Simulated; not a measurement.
## MnIr under changes of volume

One of the cells (12.885 Å³/atom); the others are scaled copies at fixed shape and fractional positions:

```
CELL_PARAMETERS angstrom
1.32460 0.76476 4.23986
-1.32460 0.76476 4.23986
0.00000 -1.52951 4.23986
ATOMIC_POSITIONS crystal
Ir 0.00000 0.00000 0.00000
Mn 0.50000 0.50000 0.50000
```

The cell comes from a database or a generator and needn't be the stable form of this composition.

```yaml
Program: an electronic-structure code
Functional: r2SCAN
Potentials_or_basis: built-in PAW
Cutoff: "500 eV (not typed: the program's choice for these potentials)"
k_mesh: 12 × 12 × 12
Occupations: fermi-dirac, width 0.05 eV
Spin: collinear spin, ferromagnetic start
Starting_moments: "[0.6, 4.0] μB"
```

```csv
volume (Å³/atom),energy over the lowest point (meV/atom),pressure (GPa),moment (μB per cell)
12.112,225.13,43.6,3.08
12.369,160.76,36.3,3.19
12.627,?,?,?
12.885,66.18,22.7,3.32
13.143,34.88,16.5,3.36
13.400,13.21,10.9,3.39
13.658,0.00,6.0,3.44
```

Question: What does the run at 12.627 Å³/atom give?

Answer: Energy over the lowest point 107.97 meV/atom; pressure 29.3 GPa; moment 3.27 μB per cell.

Worked out: A Birch-Murnaghan fit of order 3 (a polynomial in V^(-2/3)) to the other rows has its minimum at 13.95 Å³/atom, just outside them, with B0 = V·E''(V) = 252 GPa and B' = 3.1 at fixed shape and positions, which overstates the stiffness. It gives 107.92 meV/atom at 12.627 Å³/atom, against the run's 107.97, and -dE/dV = 29.2 GPa, against 29.3. A parabola through the other rows of the moment, of slope 0.268 μB per Å³/atom there, gives 3.25 μB, against the run's 3.27.

Energies are extrapolated to zero smearing.

Caveats: the magnetic or orbital state may not be the lowest; the PAW data sets come from PBE, with cores solved anew for the run's functional, which leaves a small shift of forces and pressure.

Run times: 7 timed runs behind this (r2SCAN single point; inputs of 2 atoms) took 35 s to 2 min of wall time each (median 39 s), on 1 to 2 threads of Intel Xeon at 2.3 GHz or Intel Xeon at 2.7 GHz. Launch command of the longest: `dft run input.yaml --threads 1 --pin off --max-ram 3584MiB --backend cpu --events-out ev --progress --plain --runs-dir out`. The hosts were shared with other jobs. The program was a development build.
